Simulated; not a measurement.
Wanted: the native input for a run.

```
Task                  : relaxation of cell and atoms
Functional            : PBEsol
Potentials or basis   : built-in PAW
Cutoff                : 420 eV (not typed: the program's choice for these potentials)
k mesh                : 10 × 10 × 10
Occupations           : fermi-dirac, width 0.05 eV
Spin                  : no spin polarisation
Target pressure       : 2 GPa
Target pressure (GPa) : 2
```

The system is NaTiO2.

```xyz
4
Lattice="1.5066 0.8698 5.3990 -1.5066 0.8698 5.3990 0.0000 -1.7397 5.3990" Properties=species:S:1:pos:R:3 pbc="T T T"
Ti    0.0000    0.0000    8.0986
Na    0.0000    0.0000    0.0000
O     0.0000    0.0000    3.8257
O     0.0000    0.0000   12.3714
```

The cell comes from a database or a generator and needn't be the stable form of this composition.

The input as run:

input.yaml

```yaml
crystal:
  lattice:
    - [1.50659145, 0.8698309792, 5.3990454898]
    - [-1.50659145, 0.8698309792, 5.3990454898]
    - [0.0, -1.7396619584, 5.3990454898]
  atoms:
    - { symbol: Ti, position: [0.5, 0.5, 0.5] }
    - { symbol: Na, position: [0.0, 0.0, 0.0] }
    - { symbol: O, position: [0.23619639, 0.23619639, 0.23619639] }
    - { symbol: O, position: [0.76380361, 0.76380361, 0.76380361] }
hamiltonian:
  xc: pbesol
  pseudopotentials: { kind: paw }
kpoints:
  mp_grid: { grid: [10, 10, 10] }
scf:
  occupations: { method: fermi_dirac, width: 0.05 }
output:
  forces: true
  stress: true
  eigenvalues: true
  write_density: true
  write_potential: true
  elf: true
  volumetric_format: npy
relax:
  f_tol: 0.01
  max_steps: 40
  cell: { stress_tol: 0.05, p_target: 2.0 }
```

Potentials or basis: built-in PAW.

Command:

```bash
$ dft run input.yaml --threads 2 --pin off --max-ram 5632MiB --backend cpu --events-out ev --progress --plain --runs-dir out
```

Results of the run:

| Property | Result |
| --- | --- |
| Relaxed volume | 10.19 Å³/atom |
| Relaxed cell | a = 5.706 Å, b = 5.706 Å, c = 5.706 Å, α = 29.85°, β = 29.85°, γ = 29.85° |
| Space group after relaxing (to 0.05 Å) | R-3m (No. 166) |
| Energy change on relaxing (the enthalpy is what falls) | -8.0 meV/atom |
| Ionic steps | 7 |
| Pressure after relaxing | 2.0 GPa |
| Band gap on the k mesh | none (metal or under the smearing width) |

Caveat: the plane-wave basis is chosen anew once the cell has moved, so the energies of steps on either side of that aren't comparable; the pressure holds a Pulay correction of +0.6 GPa for the finite cutoff; an odd number of electrons without spin polarisation forces a metal; a magnetic or distorted state may lie lower; semilocal functionals often make such compounds metallic where correlation or magnetic order opens a gap, which also shifts bond lengths; the PAW data sets come from PBE, with cores solved anew for the run's functional, which leaves a small shift of forces and pressure.

Run time: 54 s on 2 threads of AMD EPYC 7571 (shared host), peak memory 0.48 GiB.
